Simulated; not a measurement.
# Pt (Fm-3m): notebook, part 3 of 3

### Step 4. Single point, RPBE+U, spin-orbit coupling, no magnetisation

input.yaml

```yaml
crystal:
  lattice: { a: 3.9218, b: 3.9218, c: 3.9218, alpha: 90.0, beta: 90.0, gamma: 90.0 }
  space_group: 225
  reduce_to_primitive: true
  atoms:
    - { symbol: Pt, wyckoff: "4a", position: [0.0, 0.0, 0.0] }
hamiltonian:
  xc: rpbe
  pseudopotentials: { kind: nc_fr, accuracy: stringent }
  hubbard:
    sites: [{ species: Pt, l: d, u_eff: 8.0 }]
    projectors: ortho-atomic
    double_counting: amf
magnetization:
  noncollinear: true
  spin_orbit: true
kpoints:
  mp_grid: { grid: [12, 12, 12] }
scf:
  occupations: { method: tetrahedron }
output:
  forces: true
  stress: true
```

Potentials or basis: PseudoDojo stringent (PBE files).

Command:

```console
$ dft run input.yaml --threads 1 --pin off --max-ram 2560MiB --backend cpu --events-out ev --progress --plain --runs-dir out
```

Standard output:

```text
Warning: output.forces, output.stress, relax.cell or npt_langevin: where a Kohn–Sham band that disperses or a degenerate level is filled in part under the method tetrahedron, the forces or the stress that this run publishes need not agree with its energy (scf.occupations.method in the input reference, under Limitations); prefer a smearing scheme for the forces or the stress
Warning: The stringent table, which hamiltonian.pseudopotentials names, holds the potential of the library's standard table for Pt (one content_sha256, or a second file that the publisher made of the same generator input, which states another). The run takes no other species from the library, so that hamiltonian.pseudopotentials.accuracy: standard would change no potential of it. The deck needs no change, but a comparison with a run at hamiltonian.pseudopotentials.accuracy: standard does not test the potential of Pt. To test it, run on another potential, such as that of hamiltonian.pseudopotentials: {kind: paw}
Warning: RAYON_NUM_THREADS=1 ignored (pool sized by the plan → 1); use --threads N
crystal.space_group: 225 is read as Fm-3m: the typed cell holds Pt4 (Pt 4a). Least distances (Å): Pt–Pt 2.773
Engine: dft, x86_64-unknown-linux-gnu
Pseudopotentials: kind: nc_fr
Pseudopotential: Pt, nc_fr, valence charge 18, recommended cutoff 1142.878222 eV (normal), Pt.nc_fr.paw (PseudoDojo's, or run here from an input of PseudoDojo's; its table is named by hamiltonian.pseudopotentials.accuracy)
Functional definition: RPBE
  parameter kappa = 0.804
  parameter beta = 0.06672455060314922
  exchange = rpbe_x(kappa = kappa, mu = beta*pi^2/3)
  correlation = pbe_c(beta = beta)
non-collinear run that drives no moment, with spin-orbit: no starting moment large enough to seed its density (crystal.atoms[].spin), no starting occupations that ask for one, no magnetisation constraint and no magnetic field, so the semilocal B_xc is pinned to zero
Crystal: 1 atoms, lattice volume = 15.080 Å³
Basis set: ecut = 1142.878222 eV, 1363 PW (Γ), exchange–correlation on 64×64×64 points (8 copies of the dense FFT grid, shifted against one another)
Bands: 26, of which v1, the nominal top of the filled ones, is band 18 counted from 1 (17 counted from 0)
Symmetry: 48 space group operations + 48 with time reversal
Magnetic group: BNS 225.117 (UNI 1619), of the structure as read, at distance tolerance 2.5e-5 Å
k-points: 72 of 1728
Projection manifold: j_resolved (fully-relativistic pseudo-atomic orbitals)
Non-local potential: Pt, projectors of the file, l = 0: 2, l = 1: 4, l = 2: 4, l = 3: 4
Initial density: superposition of atomic densities (chi_scale 0.1, normalization cell)
Initial wavefunctions: pseudopotential atomic-orbital guess
Functional: x = rpbe, c = pbe(β = 0.06672455060314922)
SCF iter   1: F=—  HF=-3560.637354 eV  |F-HF|=—  |Δ(HF+E_count)|=         —  Δρ=8.43e-2  dr2=9.17e-1  dr2_m=0.00e0 (ungated)  ethr=3.10e-3  |M|=0.00e0 ∫|m|=0.00e0 μB  |m|>n=0.0e0 m-floor=0.0e0 τ_xc=0.0e0  β_m=0.30  ⟨swp⟩=7.7  Hψ=10488  notcnv=0
preconditioner: auto → none  [metal: no gap  n_scr=8 (ndim 8)  ℏωp=30.2 eV  f_vac=0.000  sad-step TF]
SCF iter   2: F=—  HF=-3560.532344 eV  |F-HF|=—  |Δ(HF+E_count)|=   1.05e-1  Δρ=5.92e-2  dr2=4.33e-1  dr2_m=0.00e0 (ungated)  ethr=3.10e-3  |M|=0.00e0 ∫|m|=0.00e0 μB  |m|>n=0.0e0 m-floor=0.0e0 τ_xc=0.0e0  β_m=0.65  ⟨swp⟩=1.5  Hψ=2536  notcnv=0  defer=72
SCF iter   3: F=—  HF=-3560.484043 eV  |F-HF|=—  |Δ(HF+E_count)|=   4.83e-2  Δρ=6.73e-3  dr2=3.37e-3  dr2_m=0.00e0 (ungated)  ethr=2.40e-3  |M|=0.00e0 ∫|m|=0.00e0 μB  |m|>n=0.0e0 m-floor=0.0e0 τ_xc=0.0e0  β_m=0.72  ⟨swp⟩=2.0  Hψ=2696  notcnv=0  defer=150
SCF iter   4: F=—  HF=-3560.486252 eV  |F-HF|=—  |Δ(HF+E_count)|=   2.21e-3  Δρ=1.49e-3  dr2=8.75e-5  dr2_m=0.00e0 (ungated)  ethr=1.87e-5  |M|=0.00e0 ∫|m|=0.00e0 μB  |m|>n=0.0e0 m-floor=0.0e0 τ_xc=0.0e0  β_m=0.86  ⟨swp⟩=2.3  Hψ=3892  notcnv=0  defer=202
SCF iter   5: F=—  HF=-3560.487341 eV  |F-HF|=—  |Δ(HF+E_count)|=   1.09e-3  Δρ=5.23e-4  dr2=8.60e-6  dr2_m=0.00e0 (ungated)  ethr=4.86e-7  |M|=0.00e0 ∫|m|=0.00e0 μB  |m|>n=0.0e0 m-floor=0.0e0 τ_xc=0.0e0  β_m=0.93  ⟨swp⟩=2.3  Hψ=3272  notcnv=0  defer=202
SCF iter   6: F=—  HF=-3560.488776 eV  |F-HF|=—  |Δ(HF+E_count)|=   1.44e-3  Δρ=2.64e-4  dr2=4.67e-6  dr2_m=0.00e0 (ungated)  ethr=4.78e-8  |M|=0.00e0 ∫|m|=0.00e0 μB  |m|>n=0.0e0 m-floor=0.0e0 τ_xc=0.0e0  β_m=0.94  ⟨swp⟩=3.1  Hψ=3800  notcnv=0  defer=202
SCF iter   7: F=—  HF=-3560.488885 eV  |F-HF|=—  |Δ(HF+E_count)|=   1.09e-4  Δρ=5.03e-5  dr2=9.24e-8  dr2_m=0.00e0 (ungated)  ethr=5.56e-10  |M|=0.00e0 ∫|m|=0.00e0 μB  |m|>n=0.0e0 m-floor=0.0e0 τ_xc=0.0e0  β_m=0.97  ⟨swp⟩=7.1  Hψ=10199  notcnv=0
SCF iter   8: F=-3560.488892 eV  HF=-3560.488892 eV  |F-HF|=1.11e-8  |Δ(HF+E_count)|=   6.79e-6  Δρ=8.13e-6  dr2=1.78e-9  dr2_m=0.00e0 (ungated)  ethr=5.13e-10  |M|=0.00e0 ∫|m|=0.00e0 μB  |m|>n=0.0e0 m-floor=0.0e0 τ_xc=0.0e0  ⟨swp⟩=4.0  Hψ=6142  notcnv=0
SCF 1 converged in 8 iterations: F = -3560.488892 eV  dr2 = 1.78e-9
SCF converged after 8 iterations
Stability not checked: this state was not tested for a lower state beside it, because cold or Methfessel-Paxton smearing, or corrected tetrahedra, fill the levels in a way that the test cannot read (fill_not_monotonic; see scf.lower_state_search)
Magnetization: |M| = 0.0000 μB,  M = (+0.0000, +0.0000, +0.0000) μB
Absolute magnetization: 0.0000 μB (∫|m|)
  site 0: m = (+0.0000, +0.0000, +0.0000) μB, |m| = 0.0000 μB  (R = 1.14 Å)
Free energy (F): -3560.488892 eV
Harris-Foulkes:  -3560.488892 eV  (|F-HF|=1.11e-8)
Internal energy: -3560.488892 eV  (E = F + TS)
E sigma→0 (E₀):  -3560.488892 eV
Fermi energy:    23.966810 eV
--- Per-component energies (eV) ---
  E_band       = -129.851640
  E_kinetic    = 1019.980216
  E_local      = -1933.504720  (includes V_loc(G=0)·N_el)
  E_nonlocal   = 212.344880
  E_hartree    = 518.138488
  E_xc         = -650.105666
  E_vxc        = -464.548421  (∫ρ·V_xc dr)
  E_hubbard    = -0.200746  (on-site DFT+U / exact-exchange correction)
  E_vhub       = -0.401481  (the Hubbard potential's part of the band-sum identity)
  E_ewald      = -2727.141345
  E_smearing   = -0.000000  (= −TS)
  E_closure    = 0.000000  (closes the sum)
  Σ components = -3560.488892   (vs F -3560.488892, Δ=0.00e0)
DFT+U double counting: amf (around mean field; hamiltonian.hubbard.double_counting)
--- Hubbard shell moments (per corrected site; Tr N, ν in electrons; μ in μ_B) ---
  shell 0: Tr N=8.8680  μ_S=(+0.0000, -0.0000, +0.0000)  μ_L=(+0.0000, -0.0000, +0.0000)  μ=(+0.0000, -0.0000, +0.0000)  ν=0.1313 (axis n/a)
--- Forces (eV/Å), atoms counted from 1 ---
  atom   1  Pt    -0.00000000    -0.00000000    -0.00000000
  max |Σ_I F_I| component: 1.40e-26 eV/Å
--- Stress (GPa, compression-positive) ---
       17.278647       0.000000      -0.000000
        0.000000      17.278647       0.000000
       -0.000000       0.000000      17.278647
  P = ⅓ Tr σ = 17.2786 GPa (172.786 kbar)
--- Band table (eV; the first three rows and the last of 72) ---
  k-point 0: bands = ["-74.7341", "-74.7341", "-39.8860", "-39.8860", "-24.7747", "-24.7747", "-24.7747", "-24.7747", "13.4702", "13.4702", "19.2167", "19.2167", "19.2167", "19.2167", "21.2564", "21.2564", "22.0028", "22.0028", "22.0028", "22.0028", "38.2577", "38.2577", "42.6959", "42.6959", "43.4119", "43.4119"]
  k-point 1: bands = ["-74.7319", "-74.7319", "-39.8930", "-39.8930", "-24.8050", "-24.8050", "-24.7806", "-24.7806", "13.7477", "13.7477", "19.2112", "19.2112", "19.2487", "19.2487", "21.2986", "21.2986", "21.8862", "21.8862", "22.0275", "22.0275", "38.6820", "38.6820", "41.7987", "41.7987", "43.4113", "43.4113"]
  k-point 2: bands = ["-74.7255", "-74.7255", "-39.9121", "-39.9121", "-24.8871", "-24.8871", "-24.7968", "-24.7968", "14.5199", "14.5199", "19.1825", "19.1825", "19.2734", "19.2734", "21.3664", "21.3664", "21.7509", "21.7509", "22.1930", "22.1930", "39.4654", "39.4654", "39.6868", "39.6868", "44.4585", "44.4585"]
  k-point 71: bands = ["-74.6901", "-74.6901", "-40.0221", "-40.0221", "-25.1821", "-25.1821", "-25.0687", "-25.0687", "17.3634", "17.3634", "18.7290", "18.7290", "19.6667", "19.6667", "21.5194", "21.5194", "24.6399", "24.6399", "30.8018", "30.8018", "31.2007", "31.2007", "32.5562", "32.5562", "35.7885", "35.7885"]
Occupation matrices written to <dir>
```

It took 15 s on 1 thread of Intel Xeon 6975P-C (Granite Rapids), shared host; peak memory 0.63 GiB.

Results:

```
Free energy            : -3560.4889 eV
Pressure               : 17.3 GPa
Band gap on the k mesh : none (metal or under the smearing width)
```

Caveat: the potentials were made for another functional, which shifts forces and pressure; U without spin polarisation on a metal has little footing; the U is typed as a test and isn't derived for this compound; with tetrahedron occupations forces and stress needn't match the slope of the energy.

### Step 5. Electron localisation function, BLYP

input.yaml

```yaml
crystal:
  lattice:
    - [0.0, 1.9609, 1.9609]
    - [1.9609, 0.0, 1.9609]
    - [1.9609, 1.9609, 0.0]
  atoms:
    - { symbol: Pt, position: [0.0, 0.0, 0.0] }
hamiltonian:
  xc: blyp
  pseudopotentials: { kind: nc, accuracy: standard, xc_functional: pbesol }
kpoints:
  mp_grid: { grid: [12, 12, 12] }
scf:
  occupations: { method: fermi_dirac, width: 0.1 }
output:
  forces: true
  stress: true
  eigenvalues: true
  write_density: true
  write_potential: true
  elf: true
  volumetric_format: npy
```

Potentials or basis: PseudoDojo standard (PBEsol files).

Command:

```console
$ dft run input.yaml --threads 1 --pin off --max-ram 2560MiB --backend cpu --events-out ev --progress --plain --runs-dir out
```

It took 2 s on 1 thread of Intel Xeon 6975P-C (Granite Rapids), shared host; peak memory 0.42 GiB.

The run converged. Its results:

```yaml
Free_energy: -3551.5388 eV
Pressure: 25.0 GPa
Band_gap_on_the_k_mesh: none (metal or under the smearing width)
```

Levels at points of the mesh, in eV from the Fermi level:
| k point | band 6 | band 7 | band 8 | band 9 | band 10 | band 11 | band 12 | band 13 |
| --- | --- | --- | --- | --- | --- | --- | --- | --- |
| (0.00, 0.00, 0.00) | -3.81 | -3.81 | -3.81 | -1.67 | -1.67 | 14.96 | 19.74 | 19.74 |
| (0.00, 0.00, -0.50) | -3.87 | -3.87 | -0.22 | 0.01 | 0.01 | 5.79 | 14.56 | 19.01 |
| (0.00, -0.50, -0.50) | -6.59 | -0.03 | 0.47 | 0.47 | 1.98 | 8.79 | 11.51 | 11.51 |

Caveat: the potentials were made for another functional, which shifts forces and pressure; so large a pressure means that the cell lies far from this level's equilibrium, or that cutoff or potentials fall short.

### Step 6. Single point, RPBE+U, spin-orbit coupling, no magnetisation

input.yaml

```yaml
crystal:
  lattice:
    - [0.0, 1.9609, 1.9609]
    - [1.9609, 0.0, 1.9609]
    - [1.9609, 1.9609, 0.0]
  atoms:
    - { symbol: Pt, position: [0.0, 0.0, 0.0] }
hamiltonian:
  xc: rpbe
  pseudopotentials: { kind: nc_fr, accuracy: stringent }
  hubbard:
    sites: [{ species: Pt, l: d, u_eff: 8.0 }]
    projectors: ortho-atomic
    double_counting: amf
magnetization:
  noncollinear: true
  spin_orbit: true
kpoints:
  mp_grid: { grid: [12, 12, 12] }
scf:
  occupations: { method: tetrahedron }
output:
  forces: true
  stress: true
  write_density: true
  write_potential: true
  elf: true
  volumetric_format: npy
```

Potentials or basis: PseudoDojo stringent (PBE files).

Command:

```console
$ dft run input.yaml --threads 1 --pin off --max-ram 2560MiB --backend cpu --events-out ev --progress --plain --runs-dir out
```

Standard output:

```text
Warning: output.forces, output.stress, relax.cell or npt_langevin: where a Kohn–Sham band that disperses or a degenerate level is filled in part under the method tetrahedron, the forces or the stress that this run publishes need not agree with its energy (scf.occupations.method in the input reference, under Limitations); prefer a smearing scheme for the forces or the stress
Warning: The stringent table, which hamiltonian.pseudopotentials names, holds the potential of the library's standard table for Pt (one content_sha256, or a second file that the publisher made of the same generator input, which states another). The run takes no other species from the library, so that hamiltonian.pseudopotentials.accuracy: standard would change no potential of it. The deck needs no change, but a comparison with a run at hamiltonian.pseudopotentials.accuracy: standard does not test the potential of Pt. To test it, run on another potential, such as that of hamiltonian.pseudopotentials: {kind: paw}
Warning: RAYON_NUM_THREADS=1 ignored (pool sized by the plan → 1); use --threads N
Engine: dft, x86_64-unknown-linux-gnu
[... 65 lines left out ...]
  k-point 0: bands = ["-74.7341", "-74.7341", "-39.8860", "-39.8860", "-24.7747", "-24.7747", "-24.7747", "-24.7747", "13.4702", "13.4702", "19.2167", "19.2167", "19.2167", "19.2167", "21.2564", "21.2564", "22.0028", "22.0028", "22.0028", "22.0028", "38.2577", "38.2577", "42.6959", "42.6959", "43.4119", "43.4119"]
  k-point 1: bands = ["-74.7319", "-74.7319", "-39.8930", "-39.8930", "-24.8050", "-24.8050", "-24.7806", "-24.7806", "13.7477", "13.7477", "19.2112", "19.2112", "19.2487", "19.2487", "21.2986", "21.2986", "21.8862", "21.8862", "22.0275", "22.0275", "38.6820", "38.6820", "41.7987", "41.7987", "43.4113", "43.4113"]
  k-point 2: bands = ["-74.7255", "-74.7255", "-39.9121", "-39.9121", "-24.8871", "-24.8871", "-24.7968", "-24.7968", "14.5199", "14.5199", "19.1825", "19.1825", "19.2734", "19.2734", "21.3664", "21.3664", "21.7509", "21.7509", "22.1930", "22.1930", "39.4654", "39.4654", "39.6868", "39.6868", "44.4585", "44.4585"]
  k-point 71: bands = ["-74.6901", "-74.6901", "-40.0221", "-40.0221", "-25.1821", "-25.1821", "-25.0687", "-25.0687", "17.3634", "17.3634", "18.7290", "18.7290", "19.6667", "19.6667", "21.5194", "21.5194", "24.6399", "24.6399", "30.8018", "30.8018", "31.2007", "31.2007", "32.5562", "32.5562", "35.7885", "35.7885"]
Occupation matrices written to <dir>
```

rho_z.tsv:

```text
# z_ang	rho[e/angstrom^3]	m_x[e/angstrom^3]	m_y[e/angstrom^3]	m_z[e/angstrom^3]	m_norm[e/angstrom^3]
# format = dft-planar-average/11
# lattice	0.000000000	1.960900000	1.960900000
# lattice	1.960900000	0.000000000	1.960900000
# lattice	1.960900000	1.960900000	0.000000000
# sites	1
# site	78	0.000000000	0.000000000	0.000000000
0.000000	2.145238e0	0.000000e0	0.000000e0	0.000000e0	0.000000e0
0.086660	2.146480e0	0.000000e0	0.000000e0	0.000000e0	0.000000e0
0.173321	2.142773e0	0.000000e0	0.000000e0	0.000000e0	0.000000e0
0.259981	2.111867e0	0.000000e0	0.000000e0	0.000000e0	0.000000e0
0.346641	2.022921e0	0.000000e0	0.000000e0	0.000000e0	0.000000e0
0.433302	1.854590e0	0.000000e0	0.000000e0	0.000000e0	0.000000e0
[... 24 lines left out ...]
2.599811	2.142773e0	0.000000e0	0.000000e0	0.000000e0	0.000000e0
2.686471	2.146480e0	0.000000e0	0.000000e0	0.000000e0	0.000000e0
```

Run time: 16 s. Hardware: 1 thread of Intel Xeon 6975P-C (Granite Rapids), shared host; peak memory 0.63 GiB.

Results:

* Free energy: -3560.4889 eV
* Pressure: 17.3 GPa
* Band gap on the k mesh: none (metal or under the smearing width)

Levels at points of the mesh, in eV from the Fermi level:
```
             k point  band 14  band 15  band 16  band 17  band 18  band 19  band 20  band 21  band 22  band 23
  (0.00, 0.00, 0.00)    -4.75    -2.71    -2.71    -1.96    -1.96    -1.96    -1.96    14.29    14.29    18.73
 (0.00, 0.00, -0.50)    -3.74    -0.90    -0.90    -0.37    -0.37     0.18     0.18     5.75     5.75    13.87
(0.00, -0.50, -0.50)    -0.84    -0.07    -0.07     1.24     1.24     1.41     1.41     8.66     8.66    10.38
```

Caveat: the potentials were made for another functional, which shifts forces and pressure; U without spin polarisation on a metal has little footing; the U is typed as a test and isn't derived for this compound; with tetrahedron occupations forces and stress needn't match the slope of the energy.

### Step 7. The runs side by side

| task | level | potentials or basis | spin | U | cell | k mesh | cutoff (eV) | smearing | hubbard projectors | double counting | gap on the mesh (eV) | pressure (GPa) |
| --- | --- | --- | --- | --- | --- | --- | --- | --- | --- | --- | --- | --- |
| relaxation of cell and atoms | PBEsol | built-in PAW | off | - | relaxed | 12 × 12 × 12 | 420 | fermi-dirac 0.05 eV | - | - | none | 0.0 |
| single point | PBEsol | SPMS NC | collinear, ferromagnetic start | - | cell strained at random at fixed volume | 9 × 9 × 9 | 571 | cold 0.01 eV | - | - | none | -1.2 |
| single point | RPBE+U | PseudoDojo stringent (PBE files) | SOC, no magnetisation | Pt d U = 8 eV | as given | 12 × 12 × 12 | 1143 | tetrahedron | ortho-atomic | amf | none | 17.3 |
| electron localisation function | BLYP | PseudoDojo standard (PBEsol files) | off | - | as given | 12 × 12 × 12 | 1143 | fermi-dirac 0.1 eV | - | - | none | 25.0 |

Caveats: the potentials were made for another functional, which shifts forces and pressure (some runs); the plane-wave basis is chosen anew once the cell has moved, so the energies of steps on either side of that aren't comparable (some runs); the PAW data sets come from PBE, with cores solved anew for the run's functional, which leaves a small shift of forces and pressure (some runs); the starting moments weren't kept (some runs); U without spin polarisation on a metal has little footing (some runs); the U is typed as a test and isn't derived for this compound (some runs); with tetrahedron occupations forces and stress needn't match the slope of the energy (some runs).

Total energies depend on the potentials used, so only differences within one code and one set of settings carry meaning.
